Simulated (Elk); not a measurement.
InPd: computed DOS

```cif
data_structure
_symmetry_space_group_name_H-M 'Pm-3m'
_symmetry_Int_Tables_number 221
_cell_length_a 3.2719
_cell_length_b 3.2719
_cell_length_c 3.2719
_cell_angle_alpha 90.000
_cell_angle_beta 90.000
_cell_angle_gamma 90.000
_cell_volume 35.03
loop_
_atom_site_label
_atom_site_type_symbol
_atom_site_symmetry_multiplicity
_atom_site_Wyckoff_symbol
_atom_site_fract_x
_atom_site_fract_y
_atom_site_fract_z
_atom_site_occupancy
In1 In 1 a 0.00000 0.00000 0.00000 1
Pd1 Pd 1 b 0.50000 0.50000 0.50000 1
```

The runs use the primitive cell with vectors (3.272, 0.000, 0.000), (0.000, 3.272, 0.000), (0.000, 0.000, 3.272) Å, to which the k mesh refers.

The cell is the one relaxed in the Materials Project (mp-21215), not relaxed further here; entries there can be hypothetical.

Spin polarisation is left out, and whether a magnetic state lies lower isn't shown here.

No spin–orbit coupling, which matters for the heavy atoms here.

These are results of DFT, PBE, all-electron APW+lo, Dirac cores, scalar-relativistic bands in Elk 11.2.3 with local patches, not measurements.

The runs use a Γ-centred 9×9×9 k mesh, Fermi–Dirac smearing of 0.0272 eV, R·Kmax = 8 on the mean sphere radius, lmax = 10, no spin polarisation; no run of a second program bears this one out, and levels, gaps and moments can depend on Elk's basis and start.

States per eV and cell, averaged over 0.6 eV, from -5.5 to 3.5 eV, with energies (bin centres) from the Fermi level; empty bins are left out. The partial columns, the largest 3 alone, are parts inside the muffin-tin spheres by angular momentum, or the part between the spheres (interstitial), summed over atoms of an element.

| E (eV) | total | Pd d | interstitial | In p |
| --- | --- | --- | --- | --- |
| -5.3 | 0.36 | 0.12 | 0.13 | 0.04 |
| -4.8 | 1.06 | 0.49 | 0.34 | 0.12 |
| -4.2 | 2.76 | 1.65 | 0.70 | 0.22 |
| -3.6 | 3.39 | 2.53 | 0.62 | 0.13 |
| -3.0 | 4.50 | 3.69 | 0.57 | 0.11 |
| -2.4 | 3.96 | 3.31 | 0.43 | 0.07 |
| -1.9 | 0.85 | 0.63 | 0.12 | 0.03 |
| -1.3 | 0.66 | 0.40 | 0.13 | 0.05 |
| -0.7 | 1.04 | 0.58 | 0.22 | 0.09 |
| -0.1 | 0.81 | 0.35 | 0.21 | 0.09 |
| 0.5 | 0.57 | 0.20 | 0.17 | 0.08 |
| 1.0 | 0.47 | 0.13 | 0.15 | 0.06 |
| 1.6 | 0.58 | 0.16 | 0.17 | 0.07 |
| 2.2 | 0.84 | 0.21 | 0.24 | 0.09 |
| 2.8 | 0.75 | 0.15 | 0.23 | 0.09 |
| 3.3 | 0.82 | 0.13 | 0.29 | 0.11 |

**Question.** Which of the resolved shells contributes most within 0.3 eV of the Fermi level?

**Answer.** Pd d, with 40 % of all states there; In p follows with 11 %.

**Question.** Where is the centre of the filled Pd d states between -15 eV and the top of the filled states?

**Answer.** -3.10 eV from the Fermi level.

The Elk run behind this (2 atoms in its input) took 36 s of wall time on one thread (processor not recorded). The command was `OMP_NUM_THREADS=1 elk`.
